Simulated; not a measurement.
# Na2S5: a trial structure relaxed, part 2 of 3

Aim: relax Na2S5 from this start, structure listed in a database for this formula (Pnma, No. 62), and see where it ends.

DFT PBE, scalar-relativistic, plane waves, PAW.

## Step 4: Relaxation repeated from the new cell

The input, input.yaml:

```yaml
crystal:
  lattice:
    - [7.8414566693, 0.0, 0.0]
    - [0.0, 14.7921085998, 0.0]
    - [0.0, 0.0, 5.8973740961]
  atoms:
    - { symbol: Na, position: [0.9483849589, 0.75, 0.2011645448] }
    - { symbol: Na, position: [0.5516150411, 0.25, 0.7011645448] }
    - { symbol: Na, position: [0.4483849589, 0.75, 0.2988354552] }
    - { symbol: Na, position: [0.0516150411, 0.25, 0.7988354552] }
    - { symbol: Na, position: [0.0, 0.5, 0.0] }
    - { symbol: Na, position: [0.5, 0.5, 0.5] }
    - { symbol: Na, position: [0.5, 0.0, 0.5] }
    - { symbol: Na, position: [0.0, 0.0, 0.0] }
    - { symbol: S, position: [0.4514531663, 0.1351720493, 0.1068179833] }
    - { symbol: S, position: [0.0485468337, 0.8648279507, 0.6068179833] }
    - { symbol: S, position: [0.9514531663, 0.3648279507, 0.3931820167] }
    - { symbol: S, position: [0.5485468337, 0.6351720493, 0.8931820167] }
    - { symbol: S, position: [0.5485468337, 0.8648279507, 0.8931820167] }
    - { symbol: S, position: [0.9514531663, 0.1351720493, 0.3931820167] }
    - { symbol: S, position: [0.0485468337, 0.6351720493, 0.6068179833] }
    - { symbol: S, position: [0.4514531663, 0.3648279507, 0.1068179833] }
    - { symbol: S, position: [0.3542550054, 0.25, 0.2680697477] }
    - { symbol: S, position: [0.1457449946, 0.75, 0.7680697477] }
    - { symbol: S, position: [0.8542550054, 0.25, 0.2319302523] }
    - { symbol: S, position: [0.6457449946, 0.75, 0.7319302523] }
    - { symbol: S, position: [0.2935191215, 0.3968021091, 0.8353330603] }
    - { symbol: S, position: [0.2064808785, 0.6031978909, 0.3353330603] }
    - { symbol: S, position: [0.7935191215, 0.1031978909, 0.6646669397] }
    - { symbol: S, position: [0.7064808785, 0.8968021091, 0.1646669397] }
    - { symbol: S, position: [0.7064808785, 0.6031978909, 0.1646669397] }
    - { symbol: S, position: [0.7935191215, 0.3968021091, 0.6646669397] }
    - { symbol: S, position: [0.2064808785, 0.8968021091, 0.3353330603] }
    - { symbol: S, position: [0.2935191215, 0.1031978909, 0.8353330603] }
basis:
  ecutwfc: 420
kpoints:
  mp_grid: { grid: [4, 2, 6] }
hamiltonian:
  xc: pbe
scf:
  occupations: { method: gaussian, width: 0.02 }
output:
  forces: true
  stress: true
  eigenvalues: true
  write_density: true
  write_potential: true
  elf: true
  volumetric_format: npy
relax:
  adjacent_minimum: "off"
  f_tol: 0.01
  max_steps: 80
  cell: { stress_tol: 0.05 }
```

Run with:

```bash
$ dft run input.yaml --threads 1 --pin off --max-ram 2560MiB --backend cpu --events-out ev --progress --plain --runs-dir out
```

The log of the run:

```text
Warning: RAYON_NUM_THREADS=1 ignored (pool sized by the plan → 1); use --threads N
Engine: dft, aarch64-unknown-linux-gnu
Pseudopotentials: kind: paw
Pseudopotential: Na, paw, valence charge 9, recommended cutoff 420 eV (normal), Na.paw
Pseudopotential: S, paw, valence charge 6, recommended cutoff 420 eV (normal), S.paw
Functional definition: PBE
  parameter kappa = 0.804
  parameter beta = 0.06672455060314922
  exchange = pbe_x(kappa = kappa, mu = beta*pi^2/3)
  correlation = pbe_c(beta = beta)
Crystal: 28 atoms, lattice volume = 684.046 Å³
Basis set: ecut = 420 eV, 13341 PW (Γ), exchange–correlation on 108×200×80 points (8 copies of the dense FFT grid, shifted against one another)
Bands: 124, of which v1, the nominal top of the filled ones, is band 96 counted from 1 (95 counted from 0)
Symmetry: 8 space group operations
Space group: Pnma (ITA 62), of the structure as read, at distance tolerance 8.8e-5 Å
k-points: 24 of 48
Non-local potential: Na, projectors of the file, l = 0: 3, l = 1: 2, l = 2: 1
Non-local potential: S, projectors of the file, l = 0: 2, l = 1: 2, l = 2: 2
PAW form: soft (Blöchl's): semilocal exchange-correlation on the pseudo side does not see the compensation charge
PAW one-centre angular grid: Na, 110 points (default); XC on 64 Gauss nodes
PAW one-centre angular grid: S, 110 points (default); XC on 64 Gauss nodes
Initial density: superposition of atomic densities (neutral atoms: chi_scale 0, normalization atom), corrected by the library's trained network
Initial wavefunctions: pseudopotential atomic-orbital guess
Functional: x = pbe(κ = 0.804, μ = 0.2195149727645171), c = pbe(β = 0.06672455060314922)
SCF iter   1: F=—  HF=-29946.619796 eV  |F-HF|=—  |Δ(HF+E_count)|=         —  Δρ=2.50e-3  dr2=4.74e-2  ethr=1.77e-3  ⟨swp⟩=6.5  Hψ=12342  notcnv=0  defer=159
preconditioner: auto → Resta (q_TF=auto, 2.208 Å⁻¹)  ε∞=3.8  [insulator: Δε(μ)=1.743 eV  Ē_g=9.265 eV  σ=0.020 eV  W_gap=1.00  n_scr=122 (ndim 8)  ℏωp=15.6 eV  f_vac=0.020  D(μ)=0.00/eV (n_scr^D=0)  ε∞_Penn≈3.8]
SCF iter   2: F=—  HF=-29946.604768 eV  |F-HF|=—  |Δ(HF+E_count)|=   1.50e-2  Δρ=1.20e-3  dr2=9.54e-3  ethr=2.47e-5  ⟨swp⟩=2.2  Hψ=4508  notcnv=0  defer=502
SCF iter   3: F=—  HF=-29946.605757 eV  |F-HF|=—  |Δ(HF+E_count)|=   9.89e-4  Δρ=3.57e-4  dr2=1.18e-3  ethr=4.97e-6  ⟨swp⟩=2.0  Hψ=3530  notcnv=0  defer=502
SCF iter   4: F=—  HF=-29946.605967 eV  |F-HF|=—  |Δ(HF+E_count)|=   2.10e-4  Δρ=1.11e-4  dr2=1.29e-4  ethr=6.14e-7  ⟨swp⟩=2.0  Hψ=3514  notcnv=0  defer=502
SCF iter   5: F=—  HF=-29946.606055 eV  |F-HF|=—  |Δ(HF+E_count)|=   8.84e-5  Δρ=3.49e-5  dr2=1.39e-5  ethr=6.73e-8  ⟨swp⟩=2.0  Hψ=3450  notcnv=0  defer=502
SCF iter   6: F=—  HF=-29946.605712 eV  |F-HF|=—  |Δ(HF+E_count)|=   3.44e-4  Δρ=1.33e-5  dr2=2.31e-6  ethr=7.23e-9  ⟨swp⟩=2.0  Hψ=4426  notcnv=0  defer=502
SCF iter   7: F=—  HF=-29946.605712 eV  |F-HF|=—  |Δ(HF+E_count)|=   6.42e-7  Δρ=3.64e-6  dr2=1.20e-7  ethr=1.20e-9  ⟨swp⟩=2.0  Hψ=3562  notcnv=0  defer=502
SCF iter   8: F=-29946.605712 eV  HF=-29946.605712 eV  |F-HF|=3.52e-9  |Δ(HF+E_count)|=   1.33e-7  Δρ=1.14e-6  dr2=8.87e-9  ethr=5.21e-11  ⟨swp⟩=17.0  Hψ=21495  notcnv=0
SCF 1 converged in 8 iterations: F = -29946.605712 eV  dr2 = 8.87e-9
relax step   1: F+E_penalty+E_count = -29946.60571250 eV  Δ(F+E_penalty+E_count) = +0.000e0 eV  max|allowed force component| = 5.650e-3 eV/Å  Δτ_max = 0.0000 Å  P = -0.004 GPa  Ω = 684.046 Å³  (8 SCF iters, dr2 threshold 1.00e-7 eV, accepted)
Initial density: handed on by an earlier stage of this run
Initial wavefunctions: pseudopotential atomic-orbital guess (no wavefunctions were taken with the density)
iter 1 solved again at ethr=1.39e-7 eV; its pass at ethr=3.10e-3 eV (dr2=2.67e-4 eV) is discarded
SCF iter   1: F=—  HF=-29946.606066 eV  |F-HF|=—  |Δ(HF+E_count)|=         —  Δρ=2.29e-6  dr2=2.51e-8  ethr=1.39e-7  ⟨swp⟩=5.4  Hψ=20367  notcnv=0
eigensolver tolerance schedule: the retry pair's looser diagonalisation over-reported the residual by 10630.90 of it (diagonalisation noise at 0.91 of the residual, at the tolerance the schedule requests for it); recorded, not acted on — ethr = c·dr2/N_el stays at c = 1.0e-1
preconditioner: auto → Resta (q_TF=auto, 2.208 Å⁻¹)  ε∞=3.6  [insulator: Δε(μ)=1.722 eV  Ē_g=9.930 eV  σ=0.020 eV  W_gap=1.00  n_scr=122 (ndim 8)  ℏωp=16.1 eV  f_vac=0.022  D(μ)=0.00/eV (n_scr^D=0)  ε∞_Penn≈3.6]
SCF iter   2: F=—  HF=-29946.605713 eV  |F-HF|=—  |Δ(HF+E_count)|=   3.54e-4  Δρ=1.42e-6  dr2=1.04e-8  ethr=1.31e-11  ⟨swp⟩=3.3  Hψ=7520  notcnv=0
SCF iter   3: F=—  HF=-29946.605713 eV  |F-HF|=—  |Δ(HF+E_count)|=  1.67e-10  Δρ=8.46e-7  dr2=4.09e-9  ethr=5.42e-12  ⟨swp⟩=2.0  Hψ=5126  notcnv=0
SCF iter   4: F=—  HF=-29946.605713 eV  |F-HF|=—  |Δ(HF+E_count)|=   2.32e-9  Δρ=1.65e-7  dr2=3.53e-10  ethr=2.13e-12  ⟨swp⟩=2.0  Hψ=5088  notcnv=0
SCF iter   5: F=-29946.605713 eV  HF=-29946.605713 eV  |F-HF|=8.73e-11  |Δ(HF+E_count)|=  3.02e-10  Δρ=2.18e-7  dr2=2.36e-10  ethr=1.00e-12  ⟨swp⟩=8.6  Hψ=15019  notcnv=0
SCF 2 converged in 5 iterations: F = -29946.605713 eV  dr2 = 2.36e-10
relax step   2: F+E_penalty+E_count = -29946.60571250 eV  Δ(F+E_penalty+E_count) = -3.558e-9 eV  max|allowed force component| = 5.647e-3 eV/Å  Δτ_max = 0.0000 Å  P = -0.004 GPa  Ω = 684.046 Å³  stress off target by 8.04e-3 GPa  SCF on the basis re-selected at this cell (its energy is not comparable with the rows above)  (5 SCF iters)
basis re-selected at this cell: Δ(F+E_penalty+E_count) = -3.558e-9 eV, ΔP = -0.000 GPa vs the last step (what re-selecting the basis moved, of the pressure what is left beyond the Pulay correction that the steps carried, after the strain that the cell walked since its last selection, with what the two solves' SCF thresholds leave and, on support functions, any second-order correction that the steps lacked; it is no measure of the basis error at this ecutwfc). This SCF's stress stands 8.04e-3 GPa from its target on what of the cell is left free (relax.cell.stress_tol is 5.00e-2 GPa) and its largest allowed force component is 5.65e-3 eV/Å (relax.f_tol is 1.00e-2 eV/Å): within both
SCF converged after 5 iterations
Free energy (F): -29946.605713 eV
Harris-Foulkes:  -29946.605713 eV  (|F-HF|=8.73e-11)
Internal energy: -29946.605713 eV  (E = F + TS)
E sigma→0 (E₀):  -29946.605713 eV
Fermi energy:    4.207742 eV
--- Per-component energies (eV) ---
  E_band       = -2055.759071
  E_kinetic    = 3096.472428
  E_local      = -14253.890814  (includes V_loc(G=0)·N_el)
  E_nonlocal   = 1494.840947
  E_hartree    = 5083.999917
  E_xc         = -2249.814132
  E_vxc        = -2142.821465  (∫ρ·V_xc dr)
  E_paw        = -14110.740904  (= ΣΔE_a)
  E_vpaw       = -418.360092  (= ΣTr[D̂ρ^β])
  E_aug_tail   = -0.000224  (compensation charges beyond the density's cutoff)
  E_ewald      = -9007.472931
  E_smearing   = -0.000000  (= −TS)
  E_closure    = 0.000000  (closes the sum)
  Σ components = -29946.605713   (vs F -29946.605713, Δ=0.00e0)
--- Forces (eV/Å), atoms counted from 1 ---
  atom   1  Na    -0.00081578    -0.00000000    -0.00055970
  atom   2  Na     0.00081578     0.00000000    -0.00055970
  atom   3  Na    -0.00081578    -0.00000000     0.00055970
  atom   4  Na     0.00081578     0.00000000     0.00055970
  atom   5  Na    -0.00000000    -0.00000000    -0.00000000
  atom   6  Na     0.00000000     0.00000000     0.00000000
  atom   7  Na     0.00000000    -0.00000000     0.00000000
  atom   8  Na     0.00000000     0.00000000    -0.00000000
  atom   9  S     -0.00161449     0.00249441     0.00194367
  atom  10  S      0.00161449    -0.00249441     0.00194367
  atom  11  S     -0.00161449    -0.00249441    -0.00194367
  atom  12  S      0.00161449     0.00249441    -0.00194367
  atom  13  S      0.00161449    -0.00249441    -0.00194367
  atom  14  S     -0.00161449     0.00249441    -0.00194367
  atom  15  S      0.00161449     0.00249441     0.00194367
  atom  16  S     -0.00161449    -0.00249441     0.00194367
  atom  17  S     -0.00113603    -0.00000000    -0.00564732
  atom  18  S      0.00113603     0.00000000    -0.00564732
  atom  19  S     -0.00113603    -0.00000000     0.00564732
  atom  20  S      0.00113603     0.00000000     0.00564732
  atom  21  S      0.00046263     0.00009826     0.00119446
  atom  22  S     -0.00046263    -0.00009826     0.00119446
  atom  23  S      0.00046263    -0.00009826    -0.00119446
  atom  24  S     -0.00046263     0.00009826    -0.00119446
  atom  25  S     -0.00046263    -0.00009826    -0.00119446
  atom  26  S      0.00046263     0.00009826    -0.00119446
  atom  27  S     -0.00046263     0.00009826     0.00119446
  atom  28  S      0.00046263    -0.00009826     0.00119446
  max |Σ_I F_I| component: 4.34e-19 eV/Å
--- Stress (GPa, compression-positive) ---
       -0.000434      -0.000000      -0.000000
       -0.000000      -0.004699       0.000000
       -0.000000       0.000000      -0.008041
  P = ⅓ Tr σ = -0.0044 GPa (-0.044 kbar)
--- Band table (eV; the first three rows and the last of 24) ---
  k-point 0: bands = ["-47.9757", "-47.9757", "-47.9755", "-47.9755", "-47.7700", "-47.7700", "-47.7700", "-47.7700", "-19.9149", "-19.9149", "-19.9136", "-19.9136", "-19.8915", "-19.8915", "-19.8843", "-19.8840", "-19.8819", "-19.8817", "-19.8802", "-19.8802", "-19.7110", "-19.7109", "-19.7107", "-19.7107", "-19.6820", "-19.6820", "-19.6817", "-19.6816", "-19.6702", "-19.6701", "-19.6698", "-19.6697", "-12.9012", "-12.8783", "-12.7354", "-12.7267", "-11.4697", "-11.3922", "-11.3255", "-11.3031", "-9.5870", "-9.4999", "-9.4200", "-9.4179", "-7.4379", "-7.4373", "-7.4244", "-7.3812", "-6.3291", "-6.3026", "-6.0174", "-5.9608", "-2.8302", "-2.7263", "-2.4581", "-2.4238", "-1.9674", "-1.8807", "-1.8096", "-1.6048", "-1.4905", "-1.4561", "-1.2185", "-1.1488", "-1.0038", "-0.7539", "-0.5931", "-0.5912", "-0.3081", "-0.1578", "0.0192", "0.1533", "0.2672", "0.3439", "0.4684", "0.5054", "1.2594", "1.3960", "1.4247", "1.4389", "1.4535", "1.6039", "1.6320", "1.7158", "1.8006", "1.8428", "2.1281", "2.2903", "2.3971", "2.6740", "2.7720", "2.7987", "2.8864", "2.9948", "3.0565", "3.3209", "5.1933", "5.4582", "5.5415", "5.6101", "5.9685", "5.9798", "6.0623", "6.1215", "6.2290", "6.3124", "6.3268", "6.4619", "6.6429", "6.7687", "6.9261", "7.0536", "7.1098", "8.0512", "8.1228", "8.3868", "8.7972", "8.8608", "9.1483", "9.1817", "9.4436", "9.5250", "9.5367", "9.6721"]
[... 3 lines left out ...]
--- Relaxed structure (1 steps of the walk, 1 accepted, 1 SCFs on fresh bases) ---
  F+E_penalty+E_count = -29946.60571250 eV   max|allowed force component| = 5.647e-3 eV/Å   (the final SCF, on the basis selected at the relaxed cell)
  cell:  # Å, volume = 684.0463 Å³
    - [7.8414566693, 0.0, 0.0]
    - [0.0, 14.7921085998, 0.0]
    - [0.0, 0.0, 5.8973740961]
  atoms:
    - { symbol: Na, position: [0.9483849589, 0.7499999999999999, 0.2011645448] }
    - { symbol: Na, position: [0.5516150411, 0.25, 0.7011645448] }
    - { symbol: Na, position: [0.44838495889999996, 0.7499999999999999, 0.2988354552] }
    - { symbol: Na, position: [0.0516150411, 0.25, 0.7988354551999999] }
    - { symbol: Na, position: [0.0, 0.5, 0.0] }
    - { symbol: Na, position: [0.49999999999999994, 0.5, 0.5] }
    - { symbol: Na, position: [0.49999999999999994, 0.0, 0.5] }
    - { symbol: Na, position: [0.0, 0.0, 0.0] }
    - { symbol: S, position: [0.4514531663, 0.1351720493, 0.1068179833] }
    - { symbol: S, position: [0.04854683369999999, 0.8648279506999998, 0.6068179833] }
    - { symbol: S, position: [0.9514531662999999, 0.3648279507, 0.3931820167] }
    - { symbol: S, position: [0.5485468337, 0.6351720493, 0.8931820166999999] }
    - { symbol: S, position: [0.5485468337, 0.8648279506999998, 0.8931820166999999] }
    - { symbol: S, position: [0.9514531662999999, 0.1351720493, 0.3931820167] }
    - { symbol: S, position: [0.04854683369999999, 0.6351720493, 0.6068179833] }
    - { symbol: S, position: [0.4514531663, 0.3648279507, 0.1068179833] }
    - { symbol: S, position: [0.3542550054, 0.25, 0.2680697477] }
    - { symbol: S, position: [0.1457449946, 0.7499999999999999, 0.7680697476999999] }
    - { symbol: S, position: [0.8542550054, 0.25, 0.2319302523] }
    - { symbol: S, position: [0.6457449946, 0.7499999999999999, 0.7319302523] }
    - { symbol: S, position: [0.2935191215, 0.3968021091, 0.8353330602999999] }
    - { symbol: S, position: [0.2064808785, 0.6031978909, 0.3353330603] }
    - { symbol: S, position: [0.7935191214999999, 0.10319789089999999, 0.6646669397] }
    - { symbol: S, position: [0.7064808784999999, 0.8968021091, 0.1646669397] }
    - { symbol: S, position: [0.7064808784999999, 0.6031978909, 0.1646669397] }
    - { symbol: S, position: [0.7935191214999999, 0.3968021091, 0.6646669397] }
    - { symbol: S, position: [0.2064808785, 0.8968021091, 0.3353330603] }
    - { symbol: S, position: [0.2935191215, 0.10319789089999999, 0.8353330602999999] }
```

Wall time 7.6 min (1 thread of Arm Neoverse V1, shared host); peak memory 1.7 GiB.

Step by step:

```
step  E - E(step 1) (eV/cell)  largest force component (eV/Å)  pressure (GPa)  volume (Å³)
   1                   0.0000                          0.0056            0.00       684.05
   2                   0.0000                          0.0056            0.00       684.05
```

Step 1 is the start. Step 2 repeats the geometry before it on a plane-wave basis chosen anew for that cell, so its energy need not be comparable with the rows above.

|  | before | after | change |
| --- | --- | --- | --- |
| a (Å) | 7.841 | 7.841 | 0.0 % |
| b (Å) | 14.792 | 14.792 | 0.0 % |
| c (Å) | 5.897 | 5.897 | 0.0 % |
| volume (Å³/atom) | 24.43 | 24.43 | 0.0 % |
| shortest distance (Å) | 2.079 | 2.079 | 0.0 % |
| space group (0.01 Å) | Pnma | Pnma | same |

Forces and stress were held to the start's 8 operations: a distortion of lower symmetry was not tested.

Density in a lattice plane of the grid's cell (edges 7.84 and 5.90 Å, at 0.250 of the third edge), which holds Na and S.

Ten even steps from ' ' (0.01 e/Å³) to '@' (17.26 e/Å³):
```
                                                
..--::                                          
==@@##..                                        
::**++                  ::**++                  
                        ==@@##..                
                        ..--::                  
                                                
                                                
                                                
                                                
                                                
                                                
                                                
                                                
                                                
                                                
```
Columns run along the first of these edges and rows up along the second, over one cell in 24 and 16 even steps from the bottom left corner. Atoms in the plane (fractional): Na at (0.55, 0.70), Na at (0.05, 0.80), S at (0.35, 0.27), S at (0.85, 0.23).

ELF in the same plane.

Ten even steps from ' ' (0.01) to '@' (0.96):
```
..----                                  ....    
**++**++                                      ::
++::==**..              ==++++::              ==
**==++**..            --**==++**..            --
==++++::              ==++::==**..              
                      ::**++**++                
                ....    ..----                  
            --++##%%##--                        
          ==##%%@@@@@@@@##::      ::==++++==::..
..      ::##@@@@@@@@@@@@%%==    --##%%%%%%**++--
--..    ==@@@@%%====%%@@%%==    ++@@@@@@**==****
**::    ++@@@@%%..  ++##**::    ++@@@@%%..  ++##
%%==    ++@@@@@@**==****--..    ==@@@@%%====%%@@
%%==    --##%%%%%%**++--..      ::##@@@@@@@@@@@@
##::      ::==++++==::..          ==##%%@@@@@@@@
                                    --++##%%##--
```
Columns run along the first of these edges and rows up along the second, over one cell in 24 and 16 even steps from the bottom left corner. Atoms in the plane (fractional): Na at (0.55, 0.70), Na at (0.05, 0.80), S at (0.35, 0.27), S at (0.85, 0.23).

Both are smooth fields of the valence electrons: close to the nuclei they are not physical.

Outside the cores ELF peaks at 0.96 beside S, off the lines to its neighbours, 0.8 Å from S; 0.96 in the shell around S, 0.8 Å from S; 0.95 on the S–Na line, 1.0 Å from S.

(Part 2 of 3 ends here.)
